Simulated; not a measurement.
Crystal: LuSb.

```
Lu Sb
1.0
     0.00000    3.03933    3.03933
     3.03933    0.00000    3.03933
     3.03933    3.03933    0.00000
Lu Sb
1 1
Cartesian
  0.0000 0.0000 0.0000
  3.0393 3.0393 3.0393
```

The cell is a database's computed one.

Base run:

```yaml
Program: an electronic-structure code
Functional: PBEsol
Potentials_or_basis: all-electron LAPW, scalar-relativistic
Cutoff: 221 eV (chosen from the basis error)
Basis_error_allowed: 0.001 eV/atom
k_mesh: 8 × 8 × 8
Occupations: fermi-dirac, width 0.05 eV
Spin: no spin polarisation
```

Its results: pressure -2.5 GPa.

Question: The run is repeated on the same cell with these changes: functional from PBEsol to LDA. What comes out?

Answer: Pressure -4.6 GPa.

LDA binds more tightly than PBEsol, so the same cell stands under less pressure.

Wall-clock times with 2 atoms in the input: PBEsol single point, 12 s; LDA band structure, 20 s. They ran on one thread of Arm Neoverse V1. This isn't a like-for-like benchmark. The hosts were shared with other jobs. The program was a development build.
